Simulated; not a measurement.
# SnSe2 (P-3m1): settings compared

The runs below take SnSe2 through single point, with HSE06 form with a typed share of exact exchange, HSE06.

Program: an electronic-structure code. These are calculated values, not measurements. Logs are shortened: lines on timing, memory, paths and dates and some standing lists are left out, and cuts for length are marked.

### Step 1. Starting point

It takes space group P-3m1 (No. 164, trigonal). Conventional cell: a = 3.811 Å, b = 3.811 Å, c = 6.136 Å, α = 90.00°, β = 90.00°, γ = 120.00°. Around Sn (site symmetry -3m) lie 6 Se at 2.68 Å. Around Se (site symmetry 3m) lie 3 Sn at 2.68 Å.

### Step 2. Single point, HSE06 form with a typed share of exact exchange

input.yaml

```yaml
crystal:
  lattice:
    - [3.811, 0.0, 0.0]
    - [-1.9055, 3.3004228138, 0.0]
    - [0.0, 0.0, 6.136]
  atoms:
    - { symbol: Sn, position: [0.0, 0.0, 0.0] }
    - { symbol: Se, position: [0.6666666667, 0.3333333333, 0.751] }
    - { symbol: Se, position: [0.3333333333, 0.6666666667, 0.249] }
hamiltonian:
  xc:
    exchange: pbe
    correlation: pbe
    exx: { coeff: 0.15, omega: 0.2078699 }
  pseudopotentials: { kind: paw }
kpoints:
  mp_grid: { grid: [5, 5, 3] }
scf:
  occupations: { method: fermi_dirac, width: 0.05 }
output:
  forces: true
  stress: true
  eigenvalues: true
  write_density: true
  write_potential: true
  elf: true
  volumetric_format: npy
```

Potentials or basis: built-in PAW.

Run with:

```bash
$ dft run input.yaml --threads 2 --pin off --max-ram 5632MiB --backend cpu --events-out ev --progress --plain --runs-dir out
```

Log:

```text
Warning: output.stress: scf.convergence.dr2_threshold = 1e-7 eV (the SCF's general default) is looser than the 3e-10 eV advised for a printed stress (1e-10 eV for each atom of the cell: 3). What an SCF threshold leaves in a stress goes as its square root, and in the free energy as the threshold itself, and one threshold admits the most on a small cell: of the crystals measured, under no hybrid functional and no lock of the moments, on runs that ended without the residual-converged pass, on stresses that held no estimate of that error, the worst erred by over 100 MPa in a component at 1e-7 eV an atom and by under 5 at 1e-10. Set scf.convergence.dr2_threshold to 3e-10 eV or tighter. The threshold is an SCF's pass mark: one that does not reach it within its budget of iterations ends unconverged, or closes short of it on a stop that the run arms, and scf.convergence.dr2_threshold's page says what that costs each kind of run
Warning: output.stress: scf.exx.energy_threshold = 1e-6 eV is looser than the 3e-8 eV advised for a stress under a hybrid functional (1e-8 eV for each atom of the cell: 3). Every SCF of the exchange loop can meet its threshold on dr2 while the loop round them stops early: no threshold on dr2 bounds what that leaves in the stress. Set scf.exx.energy_threshold to 3e-8 eV or tighter. The threshold is the loop's pass mark: a loop that does not reach it within its budget of cycles ends unconverged, and scf.exx.energy_threshold's page has the law
Warning: RAYON_NUM_THREADS=2 ignored (pool sized by the plan → 2); use --threads N
Engine: dft, aarch64-unknown-linux-gnu
Pseudopotentials: kind: paw
Pseudopotential: Sn, paw, valence charge 14, recommended cutoff 420 eV (normal), Sn.paw
Pseudopotential: Se, paw, valence charge 16, recommended cutoff 420 eV (normal), Se.paw
Functional definition: unnamed
  parameter a_1 = 0.15
  parameter omega_1 = 0.2078699/angstrom
  exchange = pbe_x + (-a_1)*pbe_x_sr(omega_1) + a_1*exact_x_sr(omega_1)
  correlation = pbe_c
Crystal: 3 atoms, lattice volume = 77.178 Å³
Basis set: ecut = 420 eV, 1485 PW (Γ), exchange–correlation on 54×54×90 points (8 copies of the dense FFT grid, shifted against one another)
Bands: 28, of which v1, the nominal top of the filled ones, is band 23 counted from 1 (22 counted from 0)
Symmetry: 12 space group operations
Space group: P-3m1 (ITA 164), of the structure as read, at distance tolerance 4.3e-5 Å
k-points: 12 of 75
Non-local potential: Sn, projectors of the file, l = 0: 2, l = 1: 2, l = 2: 2, l = 3: 2
Non-local potential: Se, projectors of the file, l = 0: 2, l = 1: 2, l = 2: 3, l = 3: 1
PAW form: soft (Blöchl's): semilocal exchange-correlation on the pseudo side does not see the compensation charge
PAW frozen core: Sn, regenerated for the run's functional, and the local potential with it (the file was generated under x = pbe(κ = 0.804, μ = 0.2195149727645171), c = pbe(β = 0.06672455060314922))
PAW frozen core: Se, regenerated for the run's functional, and the local potential with it (the file was generated under x = pbe(κ = 0.804, μ = 0.2195149727645171), c = pbe(β = 0.06672455060314922))
PAW one-centre angular grid: Sn, 590 points (default); XC on 64 Gauss nodes
PAW one-centre angular grid: Se, 590 points (default); XC on 64 Gauss nodes
Initial density: superposition of atomic densities (neutral atoms: chi_scale 0, normalization atom), corrected by the library's trained network
Initial wavefunctions: pseudopotential atomic-orbital guess
Functional: x = pbe(κ = 0.804, μ = 0.2195149727645171), c = pbe(β = 0.06672455060314922), warm-up for x = pbe(κ = 0.804, μ = 0.2195149727645171) + 0.15 (exact − pbe) at short range (hse, ω = 0.2078699 Å⁻¹), c = pbe(β = 0.06672455060314922)
SCF iter   1: F=—  HF=-16963.238190 eV  |F-HF|=—  |Δ(HF+E_count)|=         —  Δρ=1.72e-3  dr2=3.04e-3  ethr=1.77e-3  ⟨swp⟩=7.2  Hψ=1303  notcnv=0
preconditioner: auto → none  [insulator: Δε(μ)=0.819 eV  Ē_g=16.241 eV  σ=0.050 eV  W_gap=1.00  n_scr=22 (ndim 8)  ℏωp=21.6 eV  f_vac=0.080  D(μ)=0.00/eV (n_scr^D=0)]
SCF iter   2: F=—  HF=-16963.238926 eV  |F-HF|=—  |Δ(HF+E_count)|=   7.36e-4  Δρ=9.00e-4  dr2=1.22e-3  ethr=6.60e-6  ⟨swp⟩=4.0  Hψ=1059  notcnv=0
SCF iter   3: F=—  HF=-16963.238761 eV  |F-HF|=—  |Δ(HF+E_count)|=   1.64e-4  Δρ=5.05e-4  dr2=1.36e-4  ethr=2.65e-6  ⟨swp⟩=3.8  Hψ=680  notcnv=0
iter 4 solved again at ethr=2.91e-8 eV; its pass at ethr=2.96e-7 eV (dr2=1.34e-5 eV) is discarded
SCF iter   4: F=-16963.238841 eV  HF=-16963.238832 eV  |F-HF|=9.20e-6  |Δ(HF+E_count)|=   7.07e-5  Δρ=1.74e-4  dr2=1.30e-5  ethr=2.91e-8  ⟨swp⟩=3.8  Hψ=1349  notcnv=0
SCF 1 stopped early in 4 iterations: F = -16963.238841 eV  dr2 = 1.30e-5
Initial density: handed on by an earlier stage of this run
Initial wavefunctions: those handed on with the density
Functional: x = pbe(κ = 0.804, μ = 0.2195149727645171) + 0.15 (exact − pbe) at short range (hse, ω = 0.2078699 Å⁻¹), c = pbe(β = 0.06672455060314922)
Exchange kernel: α = 0.1500, screened, ω = 0.2079 Å⁻¹, Wigner–Seitz truncation, v(0) = 1043.2051 eV·Å³, q-mesh 5×5×3, nearest image of the exchange supercell L = 18.41 Å, pair-density grid 18×18×27, without the augmentation charges, whose exchange is taken in its separable form by FFT convolution over the k-point mesh (sized by the pseudopotential files, 24×24×45 at the most), smooth part of the exact exchange by density-matrix convolution
Frozen-core exchange: fock
SCF iter   1: F=—  HF=-16967.535319 eV  |F-HF|=—  |Δ(HF+E_count)|=         —  Δρ=3.71e-3  dr2=9.41e-3  ethr=2.83e-7  ⟨swp⟩=8.1  Hψ=1605  notcnv=0
preconditioner: auto → none  [insulator: Δε(μ)=1.228 eV  Ē_g=17.422 eV  σ=0.050 eV  W_gap=1.00  n_scr=22 (ndim 8)  ℏωp=21.6 eV  f_vac=0.082  D(μ)=0.00/eV (n_scr^D=0)]
SCF iter   2: F=—  HF=-16967.530986 eV  |F-HF|=—  |Δ(HF+E_count)|=   4.33e-3  Δρ=1.97e-3  dr2=3.82e-3  ethr=2.83e-7  ⟨swp⟩=4.8  Hψ=1243  notcnv=0
SCF iter   3: F=—  HF=-16967.530440 eV  |F-HF|=—  |Δ(HF+E_count)|=   5.46e-4  Δρ=8.79e-4  dr2=9.42e-4  ethr=2.83e-7  ⟨swp⟩=5.0  Hψ=1140  notcnv=0
SCF iter   4: F=—  HF=-16967.532849 eV  |F-HF|=—  |Δ(HF+E_count)|=   2.41e-3  Δρ=5.61e-4  dr2=1.22e-4  ethr=2.83e-7  ⟨swp⟩=4.0  Hψ=1040  notcnv=0
SCF iter   5: F=—  HF=-16967.532829 eV  |F-HF|=—  |Δ(HF+E_count)|=   1.96e-5  Δρ=1.39e-4  dr2=1.06e-5  ethr=2.53e-7  ⟨swp⟩=2.0  Hψ=612  notcnv=0
SCF iter   6: F=—  HF=-16967.532856 eV  |F-HF|=—  |Δ(HF+E_count)|=   2.69e-5  Δρ=4.13e-5  dr2=3.99e-6  ethr=1.83e-8  ⟨swp⟩=4.2  Hψ=841  notcnv=0
SCF iter   7: F=-16967.532855 eV  HF=-16967.532855 eV  |F-HF|=5.31e-10  |Δ(HF+E_count)|=   9.83e-7  Δρ=7.12e-6  dr2=1.15e-7  ethr=8.49e-9  ⟨swp⟩=3.4  Hψ=680  notcnv=0
SCF 2 stopped early in 7 iterations: F = -16967.532855 eV  dr2 = 1.15e-7
  Residual-converged pass: ⟨swp⟩=4.0  Hψ=954  notcnv=0  max |occ|·‖R‖ = 6.6e-6 eV (tolerance 6.7e-6 eV)  dr2=1.13e-7  dr2_onsite=9.00e-9  max |Δocc| = 9.1e-12
hybrid outer 1: dexx = +2.901e-3 eV, tail = 2.02e-5 eV
Exchange kernel: α = 0.1500, screened, ω = 0.2079 Å⁻¹, Wigner–Seitz truncation, v(0) = 1043.2051 eV·Å³, q-mesh 5×5×3, nearest image of the exchange supercell L = 18.41 Å, pair-density grid 18×18×27, without the augmentation charges, whose exchange is taken in its separable form by FFT convolution over the k-point mesh (sized by the pseudopotential files, 24×24×45 at the most), smooth part of the exact exchange by density-matrix convolution
Frozen-core exchange: fock
SCF iter   1: F=—  HF=-16967.532899 eV  |F-HF|=—  |Δ(HF+E_count)|=         —  Δρ=1.63e-5  dr2=1.18e-7  ethr=2.20e-7  ⟨swp⟩=4.0  Hψ=727  notcnv=0
preconditioner: auto → none  [insulator: Δε(μ)=1.223 eV  Ē_g=10.906 eV  σ=0.050 eV  W_gap=1.00  n_scr=22 (ndim 8)  ℏωp=16.9 eV  f_vac=0.083  D(μ)=0.00/eV (n_scr^D=0)]
SCF iter   2: F=—  HF=-16967.532900 eV  |F-HF|=—  |Δ(HF+E_count)|=   2.84e-7  Δρ=1.08e-5  dr2=4.46e-8  ethr=2.47e-10  ⟨swp⟩=4.2  Hψ=1199  notcnv=0
SCF iter   3: F=—  HF=-16967.532900 eV  |F-HF|=—  |Δ(HF+E_count)|=   6.95e-9  Δρ=2.84e-6  dr2=7.59e-9  ethr=8.86e-11  ⟨swp⟩=3.0  Hψ=707  notcnv=0
SCF iter   4: F=-16967.532900 eV  HF=-16967.532900 eV  |F-HF|=1.20e-9  |Δ(HF+E_count)|=   5.43e-8  Δρ=1.20e-6  dr2=1.39e-9  ethr=8.35e-12  ⟨swp⟩=4.1  Hψ=1178  notcnv=0  defer=1
SCF 3 converged in 4 iterations: F = -16967.532900 eV  dr2 = 1.39e-9
  Residual-converged pass: ⟨swp⟩=2.8  Hψ=627  notcnv=0  max |occ|·‖R‖ = 5.4e-7 eV (tolerance 5.4e-7 eV)  dr2=1.39e-9  dr2_onsite=5.23e-10  max |Δocc| = 2.8e-14
hybrid outer 2: dexx = +6.495e-8 eV, tail = 5.57e-9 eV, Δε = 1.22e-3 eV (about 4.68e-5 eV left of the loop's levels), ΔF = 4.83e-3 eV/Å (tail 5.15e-4)
hybrid SCF converged: 2 outer / 11 inner (+4 warm-up), last move |dexx| = 6.50e-8 eV, tail = 5.57e-9 eV
Stability not checked: this state was not tested for a lower state beside it, because the functional holds exact exchange (a hybrid, or Hartree-Fock), whose exchange loop this test does not read (fock_operator; see scf.lower_state_search)
Free energy (F): -16967.532900 eV
Frozen-core exchange: fock
Harris-Foulkes:  -16967.532900 eV  (|F-HF|=1.20e-9)
Internal energy: -16967.532899 eV  (E = F + TS)
E sigma→0 (E₀):  -16967.532899 eV
Entropy (-TS):   -0.000001 eV (-0.000 meV/atom)
Fermi energy:    8.380131 eV
--- Per-component energies (eV) ---
  E_band       = -933.041027
  E_kinetic    = 425.275540
  E_local      = -6099.431098  (includes V_loc(G=0)·N_el)
  E_nonlocal   = -1223.657459
  E_hartree    = 3128.637631
  E_xc         = -516.371233
  E_vxc        = -256.936667  (∫ρ·V_xc dr)
  E_exx        = -103.826961  (= α·E_x^exact, valence–valence)
  E_paw        = -7936.831594  (= ΣΔE_a)
  E_vpaw       = 172.087739  (= ΣTr[D̂ρ^β])
  E_aug_tail   = -0.001225  (compensation charges beyond the density's cutoff)
  E_ewald      = -4640.194622
  E_core_change = -1.131878  (= ΣΔE_core)
  E_smearing   = -0.000001  (= −TS)
  E_closure    = 0.000000  (closes the sum)
  Σ components = -16967.532900   (vs F -16967.532900, Δ=3.64e-12)
--- Forces (eV/Å), atoms counted from 1 ---
  atom   1  Sn    -0.00000000     0.00000000     0.00000000
  atom   2  Se    -0.00000000    -0.00000000    -0.47779395
  atom   3  Se     0.00000000     0.00000000     0.47779395
  max |Σ_I F_I| component: 9.25e-18 eV/Å
--- Stress (GPa, compression-positive) ---
        3.535892      -0.000000      -0.000000
        0.000000       3.535892       0.000000
       -0.000000       0.000000       4.802056
  P = ⅓ Tr σ = 3.9579 GPa (39.579 kbar)
--- Band table (eV; the first three rows and the last of 12) ---
  k-point 0: bands = ["-41.2094", "-41.2094", "-41.2093", "-41.2093", "-41.1740", "-41.1740", "-41.1735", "-41.1735", "-41.1592", "-41.1590", "-14.7048", "-14.7048", "-14.6527", "-14.6382", "-14.6382", "-6.9866", "-5.0917", "1.4504", "7.0722", "7.0722", "7.4135", "7.4135", "7.7800", "9.3603", "11.2408", "13.0059", "13.0059", "16.5267"]
  k-point 1: bands = ["-41.2094", "-41.2094", "-41.2093", "-41.2093", "-41.1739", "-41.1739", "-41.1736", "-41.1736", "-41.1592", "-41.1590", "-14.7048", "-14.7048", "-14.6526", "-14.6382", "-14.6382", "-6.8559", "-5.3602", "2.1674", "6.1255", "6.9950", "6.9950", "7.5376", "7.5376", "10.4806", "11.2442", "12.7858", "12.7858", "16.7536"]
  k-point 2: bands = ["-41.2093", "-41.2093", "-41.2092", "-41.2092", "-41.1740", "-41.1740", "-41.1736", "-41.1735", "-41.1591", "-41.1589", "-14.7264", "-14.6951", "-14.6481", "-14.6384", "-14.6326", "-6.5685", "-4.8394", "1.4656", "4.5397", "5.8539", "6.0020", "7.6951", "7.7077", "10.5503", "12.1214", "13.6133", "13.6624", "15.3135"]
  k-point 11: bands = ["-41.2092", "-41.2091", "-41.2089", "-41.2089", "-41.1740", "-41.1739", "-41.1738", "-41.1736", "-41.1589", "-41.1588", "-14.7525", "-14.7065", "-14.6480", "-14.6211", "-14.6168", "-4.9449", "-4.6286", "0.0966", "3.0627", "3.8453", "4.7292", "6.8036", "7.3163", "10.2050", "13.3078", "13.7625", "14.6033", "14.9965"]
```

It took 32 s on 2 threads of Arm Neoverse V1, shared host; peak memory 1.3 GiB.

Results:

```yaml
Free_energy: -16967.5329 eV
Pressure: 4.0 GPa
Largest_force: 0.478 eV/Å
Band_gap_on_the_k_mesh: 1.22 eV, indirect (least direct gap 1.58 eV)
```

Forces in eV/Å, atoms in the order of the input:
```
Sn   0.000  0.000  0.000
Se   0.000  0.000 -0.478
Se   0.000  0.000  0.478
```

Stress tensor (GPa, compression positive):
```
3.54 0.00 0.00
0.00 3.54 0.00
0.00 0.00 4.80
```

Caveat: odd divisions of the mesh miss points on the zone boundary, where band edges often lie, so the gap on the mesh can be too wide; spin-orbit coupling is left out, which moves the levels of the heavy elements; the PAW data sets come from PBE, with cores solved anew for the run's functional, which leaves a small shift of forces and pressure; the thresholds are loose for stress.

(Part 1 of 2 ends here.)
